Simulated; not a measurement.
NbH2 under changes of volume

One of the cells (7.917 Å³/atom); the others are scaled copies at fixed shape and fractional positions:

```
Nb H
1.0
     0.00000    2.28150    2.28150
     2.28150    0.00000    2.28150
     2.28150    2.28150    0.00000
Nb H
1 2
Direct
  0.00000 0.00000 0.00000
  0.75000 0.75000 0.75000
  0.25000 0.25000 0.25000
```

- Program: an electronic-structure code
- Functional: PBE
- Potentials or basis: built-in PAW
- Cutoff: 420 eV (not typed: the program's choice for these potentials)
- k mesh: 10 × 10 × 10
- Occupations: fermi-dirac, width 0.05 eV
- Spin: no spin polarisation

```csv
volume (Å³/atom),energy over the lowest point (meV/atom),pressure (GPa)
7.442,16.21,12.0
7.600,6.64,7.5
7.759,1.37,3.3
7.917,0.00,-0.4
8.076,?,?
8.234,7.41,-6.8
8.392,15.57,-9.6
```

**Question.** What does the run at 8.076 Å³/atom give?

**Answer.** Energy over the lowest point 2.12 meV/atom; pressure -3.8 GPa.

Worked out: A Birch-Murnaghan fit of order 3 (a polynomial in V^(-2/3)) to the other rows has its minimum at 7.90 Å³/atom with B0 = V·E''(V) = 179 GPa and B' = 4.1. It gives 2.13 meV/atom at 8.076 Å³/atom, against the run's 2.12, and -dE/dV = -3.8 GPa, against -3.8.

Energies are extrapolated to zero smearing.

Timing: 7 timed runs behind this (PBE single point; inputs of 3 atoms) took 0.89 to 1.2 s of wall time each (median 0.91 s), on 2 threads of Arm Neoverse N1. Launch command: `dft run input.yaml --threads 2 --pin off --max-ram 5120MiB --backend cpu --events-out ev --progress --plain --runs-dir out`. The hosts were shared with other jobs. The program was a development build.
